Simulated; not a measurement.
As₃Ir: do the settings matter for the field gradients?

Cell: a computed structure from the Materials Project (it need not be an observed phase), taken as it stands.

Space group Im-3 (No. 204); a = 8.5186 Å.

| site | Wyckoff | site symmetry | x | y | z |
| --- | --- | --- | --- | --- | --- |
| As | 24g | m.. | 0.3479 | 0.1451 | 0.0000 |
| Ir | 8c | .-3. | 0.2500 | 0.2500 | 0.2500 |

One atom of each set is listed; the run and its k-mesh use a cell of 16 atoms with edges of 7.38, 7.38, 7.38 Å.

Reference run. The numbers come from a DFT calculation (PBE, plane waves and PAW (field gradients read without the response of the frozen cores, which leaves them typically 4 to 6 % off), scalar-relativistic, 420 eV cutoff, Γ-centred 5×5×5 k-points, Fermi–Dirac smearing 0.05 eV).

(1) The input is changed as follows: `scf.mixing.preconditioner`: not typed → resta; `scf.initial_density.chi_scale`: not typed → 0.3; `kpoints.mp_grid.shift`: not typed → [0.5, 0.5, 0.5]. What happens to V_zz (10²¹ V/m²) and η?

Results:

(1) 

| site | V_zz reference | η reference | V_zz changed | η changed |
| --- | --- | --- | --- | --- |
| As | -12.50 | 0.67 | -12.53 | 0.67 |
| Ir | -1.41 | 0.00 | -1.54 | 0.00 |

The largest change of V_zz is on Ir, from -1.41 to -1.54. In per cent, |V_zz| changes by 0 on As, +9 on Ir (all sites that start above 0.5). SCF iterations: 7 and 10.

On the reference run: Spin–orbit coupling is left out, which by the program's warning shifts gradients at and beside heavy atoms such as Ir by some per cent, and by up to a factor of two. With a gap of 0.14 eV under a smearing of 0.05 eV the band edges are partly filled, so small gradients can hang on the smearing and the k-mesh.

Time and hardware: of two timed runs behind this (inputs of 16 atoms), the shorter needed 24 s of wall time and the longer 26 s, on one thread of AMD EPYC 9R14 (Zen 4). Launch command: `dft run input.yaml --threads 1 --pin off --max-ram 3072MiB --backend cpu --events-out ev --progress --plain --runs-dir out`. The hosts were shared, and the program was a development build.
